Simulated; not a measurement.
# CSO under changes of volume

One of the cells (26.051 Å³/atom); the others are scaled copies at fixed shape and fractional positions:

```
CELL_PARAMETERS angstrom
2.60072 -3.62786 0.00000
2.60072 3.62786 0.00000
-0.93099 0.00000 4.14162
ATOMIC_POSITIONS crystal
S 0.31168 0.31168 0.99850
O 0.78374 0.78374 0.43643
C 0.58039 0.58039 0.24835
```

The cell comes from a database or a generator and needn't be the stable form of this composition.

```yaml
Program: an electronic-structure code
Functional: r2SCAN
Potentials_or_basis: all-electron LAPW, scalar-relativistic
Cutoff: 786 eV (chosen from the basis error)
Basis_error_allowed: 0.002 eV/atom
k_mesh: 7 × 7 × 7
Occupations: fermi-dirac, width 0.05 eV
Spin: no spin polarisation
```

| volume (Å³/atom) | energy over the lowest point (meV/atom) | pressure (GPa) | gap on the mesh (eV) | largest force (eV/Å) |
| --- | --- | --- | --- | --- |
| 24.488 | 6.18 | 2.5 | 5.52 | 1.625 |
| 25.009 | 0.71 | 0.9 | 5.47 | 1.054 |
| 25.530 | 0.00 | -0.5 | 5.42 | 1.282 |
| 26.051 | ? | ? | ? | ? |
| 26.572 | 11.11 | -2.9 | 5.31 | 2.411 |
| 27.093 | 22.14 | -3.9 | 5.26 | 3.089 |
| 27.614 | 36.36 | -4.8 | 5.21 | 3.722 |

Problem. What does the run at 26.051 Å³/atom give?

Solution. Energy over the lowest point 3.60 meV/atom; pressure -1.7 GPa; gap on the mesh 5.37 eV; largest force 1.686 eV/Å.

Worked out: A Birch-Murnaghan fit of order 3 (a polynomial in V^(-2/3)) to the other rows has its minimum at 25.35 Å³/atom with B0 = V·E''(V) = 67 GPa and B' = 3.9 at fixed shape and positions, which overstates the stiffness. It gives 3.61 meV/atom at 26.051 Å³/atom, against the run's 3.60, and -dE/dV = -1.7 GPa, against -1.7. A straight line through the other rows of the gap, of slope -2.6 eV per unit of ln V, gives 5.36 eV, against the run's 5.37.

Energies are extrapolated to zero smearing.

Caveats: an odd mesh through Γ misses points on the zone boundary, where band edges often lie; forces of over 1 eV/Å show positions far from the minimum, so gaps and moduli don't describe the material at rest.

Time and hardware: 7 timed runs behind this (r2SCAN single point; inputs of 3 atoms) took 2.2 to 2.6 min of wall time each (median 2.5 min), on 2 threads of Arm Neoverse V2. Launch command: `dft run input.yaml --threads 2 --pin off --max-ram 8192MiB --backend cpu --events-out ev --progress --plain --runs-dir out`. The hosts were shared, and the program was a development build.
